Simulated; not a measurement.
**RbO3I in 4 trial structures**

RbO3I was placed in 4 structures, taken from a database of computed structures, borrowed from other compounds or built from prototypes, and relaxed with PBEsol and then r2SCAN+rVV10 in a PAW code, symmetry kept. Energies are static, from a final single point; gaps are the least over its mesh and special points. Computed values for non-magnetic cells; some structures come from databases, others from prototypes and may be hypothetical.

```tsv
start	ends in	volume (Å³/atom)	energy, r2SCAN+rVV10 (meV/atom)	gap, r2SCAN+rVV10 (eV)	shaken (PBEsol)
KVCl3 type (No. 194)	P6_3/mmc	19.32	548	1.84	not tested
NaNbO3 type (No. 161)	R3m	18.03	0	3.06	not tested
database cell R3m (5 atoms)	R3m	18.03	0	3.06	returns (10 atoms)
NaNbO3 type (No. 148)	R-3	20.04	68	4.78	not tested
```
Energies count from the lowest cell; the last column tells what a randomly displaced small cell does when relaxed without symmetry, which tests only the distortions that fit it.

Of the symmetric cells the lowest is the one started from database cell R3m (5 atoms), which ends in R3m (No. 160), 68 meV an atom below the next (NaNbO3 type (No. 148)). Other structures, not tried here, could lie lower.

The start from NaNbO3 type (No. 161) relaxes into the same structure as database cell R3m (5 atoms).

The cells in order of energy (the first three):
- database cell R3m (5 atoms): R3m, 18.03 Å³ an atom. Rb has 12 O at 3.06–3.33 Å; I has 3 O at 1.82 Å; O has 1 I at 1.82 Å and 4 Rb at 3.06–3.33 Å.
- NaNbO3 type (No. 148): R-3, 20.04 Å³ an atom. Rb is surrounded by 6 O at 2.82–2.93 Å; I is surrounded by 3 O at 1.82 Å; O is surrounded by 1 I at 1.82 Å and 2 Rb at 2.82–2.93 Å.
- KVCl3 type (No. 194): P6_3/mmc, 19.32 Å³ an atom. Rb has 12 O at 3.12–3.51 Å; I has 6 O at 2.14 Å and 2 I at 2.88 Å; O has 2 I at 2.14 Å and 4 Rb at 3.12–3.51 Å.

The lowest symmetric cell:
```yaml
crystal:
  lattice:
    - [3.16856, 1.82937, 2.59247]
    - [-3.16856, 1.82937, 2.59247]
    - [0.00000, -3.65874, 2.59247]
  atoms:
    - { symbol: Rb, position: [0.51563, 0.51563, 0.51563] }
    - { symbol: I, position: [0.00273, 0.00273, 0.00273] }
    - { symbol: O, position: [0.03673, 0.59988, 0.03673] }
    - { symbol: O, position: [0.03673, 0.03673, 0.59988] }
    - { symbol: O, position: [0.59988, 0.03673, 0.03673] }
```

No spin-orbit coupling is included; it can move band edges with weight on the heavy atoms by tenths of an eV.

Wall time of the runs with 5 to 10 atoms in the input: r2SCAN+rVV10 single point (4 runs), 8.6 to 39 s each; PBEsol relaxation (5 runs), 11 to 57 s each; r2SCAN+rVV10 relaxation (4 runs), 16 to 98 s each. They ran on 2 to 4 threads of various Arm Neoverse and Intel Xeon processors. Launch command of the longest: `dft run input.yaml --threads 4 --pin off --max-ram 4608MiB --backend cpu --events-out ev --progress --plain --runs-dir out`. This isn't a like-for-like benchmark. The hosts were shared with other jobs. The program was a development build.
